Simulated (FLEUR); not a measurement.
# TePd: equation of state with LDA

Crystal: TePd.

```
CELL_PARAMETERS angstrom
4.15210 0.00000 0.00000
-2.07605 3.59582 0.00000
0.00000 0.00000 5.67190
ATOMIC_POSITIONS crystal
Te 0.66667 0.33333 0.75000
Te 0.33333 0.66667 0.25000
Pd 0.00000 0.00000 0.50000
Pd 0.00000 0.00000 0.00000
```

```yaml
Program: FLEUR MaX-R8.1 (later development tree)
Task: equation of state
Functional: LDA
Potentials_or_basis: all-electron
Basis: FLAPW
Kmax: 4.38 1/bohr
k_mesh: 7 × 7 × 5
Occupations: fermi-dirac, width 0.05 eV
Spin: no spin polarisation
```

```json
{
 "Equilibrium volume": "20.55 Å³/atom",
 "Bulk modulus at fixed shape and positions": "126 GPa",
 "Pressure derivative of the bulk modulus": "5.1 (rough: it moves with the points fitted)"
}
```

Energy against volume, from the lowest point:
```tsv
volume (Å³/atom)	energy (meV/atom)
19.900	7.52
20.324	0.00
21.171	6.06
22.018	35.06
22.441	56.46
```

Caveat: the cell was scaled at fixed shape and fractional positions, which overstates the stiffness of a crystal with free parameters, most of all of layers and chains. The run has no spin-orbit coupling, so splittings on Te are missing.
